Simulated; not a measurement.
# LaP: a single-point run

Aim: a sound single-point run of LaP. The structure is shown as the input types it.

Method: density functional or hybrid calculation with the settings of its input, plane waves (as first typed).

4 further runs of the same task are left out: 1 for a known fault of the program, 3 that didn't finish.

**1. The system as given**

The structure is cubic, space group Fm-3m (No. 225). Conventional cell: a = 6.075 Å, b = 6.075 Å, c = 6.075 Å, α = 90.00°, β = 90.00°, γ = 90.00°. Around La (site symmetry m-3m) lie 6 P at 3.04 Å. Around P (site symmetry m-3m) lie 6 La at 3.04 Å.

Structure file:

```xyz
2
Lattice="0.0000 3.0374 3.0374 3.0374 0.0000 3.0374 3.0374 3.0374 0.0000" Properties=species:S:1:pos:R:3 pbc="T T T"
La    0.0000    0.0000    0.0000
P     3.0374    3.0374    3.0374
```

**2. Running it**

Input file input.yaml:

```yaml
crystal:
  lattice:
    - [0.0, 3.0374387279, 3.0374387279]
    - [3.0374387279, 0.0, 3.0374387279]
    - [3.0374387279, 3.0374387279, 0.0]
  atoms:
    - { symbol: La, position: [0.0, 0.0, 0.0] }
    - { symbol: P, position: [0.5, 0.5, 0.5] }
kpoints:
  mp_grid: { grid: [2, 4, 6] }
hamiltonian:
  xc: pbe
scf:
  occupations: { method: fermi_dirac, width: 0.02 }
  n_extra_bands: 4
output:
  forces: true
  stress: true
  eigenvalues: true
```

The run is started by

```bash
$ dft run input.yaml --threads 4 --pin off --max-ram 3686MiB --backend cpu --events-out ev --progress --plain --runs-dir out
```

What happens when this is run?

This run ends as converged, with warnings (symmetry narrowed by mesh). Its log warns: «crystal.symmetry: narrowed to the stabiliser of the k-point mesh — unitary ops 48 → 4; excluded 44 operations that carry a point of the 2×4×6 mesh (shift [0, 0 ...»

The suspect setting: kpoints.mp_grid.grid is [2, 4, 6]. Unequal divisions along equivalent axes break the crystal's symmetry in the sampling.

Run again and compare: set kpoints.mp_grid.grid to [6, 6, 6].

Of two timed runs behind this (inputs of 2 atoms), the shorter took 0.28 s of wall time and the longer 0.31 s, on 4 threads (processor not recorded). Among them: PBE single point, 0.28 s. The program was a development build.
